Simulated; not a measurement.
# NiS₂ (P2_1/c)

These are results of DFT r2SCAN, scalar-relativistic, plane waves, PAW, not measurements.

Plane waves to 500 eV, a k mesh through Γ of 10×8×8 on the computed 6-atom cell and Gaussian smearing (0.02 eV); no spin polarisation.

The structure is relaxed at this level of theory with its symmetry kept. This form isn't the usual stable structure of the compound.

```cif
data_structure
_symmetry_space_group_name_H-M 'P2_1/c'
_symmetry_Int_Tables_number 14
_cell_length_a 4.0862
_cell_length_b 5.2202
_cell_length_c 5.3188
_cell_angle_alpha 90.000
_cell_angle_beta 112.774
_cell_angle_gamma 90.000
_cell_volume 104.61
loop_
_atom_site_label
_atom_site_type_symbol
_atom_site_symmetry_multiplicity
_atom_site_Wyckoff_symbol
_atom_site_fract_x
_atom_site_fract_y
_atom_site_fract_z
_atom_site_occupancy
Ni1 Ni 2 d 0.50000 0.00000 0.50000 1
S1 S 4 e 0.34992 0.11698 0.83264 1
```

* Space group: P2_1/c (No. 14)
* Volume per atom: 17.43 Å³
* Formation energy from the elements' standard states (uncorrected): -0.339 eV/atom
* Generalised Kohn–Sham band gap: 0.33 eV, indirect from Γ to (0.182, 0.411, 0.469)
* Löwdin character of the top 1 eV of the valence band: Ni 3d 67 %, S 3p 27 %
* Löwdin character of the lowest 1 eV of the conduction band: S 3p 51 %, Ni 3d 41 %
* Electron masses at the edge by Cartesian direction of the computed cell, whose vectors are (4.068, 0.000, 0.387), (0.000, 5.220, 0.000), (-2.514, 0.000, 4.687) Å (m_e; degenerate bands sorted by energy; no spin-orbit coupling): x: 0.92; y: 0.66; z: 0.78
* Hole masses at the edge by Cartesian direction of the computed cell, whose vectors are (4.068, 0.000, 0.387), (0.000, 5.220, 0.000), (-2.514, 0.000, 4.687) Å (m_e; degenerate bands sorted by energy; no spin-orbit coupling): x: 0.81; y: 3.2; z: 1.3
* Bader charges (e): Ni (2 in the cell) 0.58, S (4 in the cell) -0.29

Each cell of NiS2 holds layers, and where no dispersion correction was added their binding is poorly described.

A ferromagnetic start lost its moments in a first run, so spin was left out; other magnetic orders weren't tried.

Cost: 5 of the runs behind this took 40 s to 3.7 min of wall time each (median 50 s), on 1 to 10 threads of Intel Xeon Platinum 8259CL (Skylake/Cascade Lake), where recorded. Of these: r2SCAN single point, 3.7 min on one thread. Some hosts were shared, and the program was a development build.
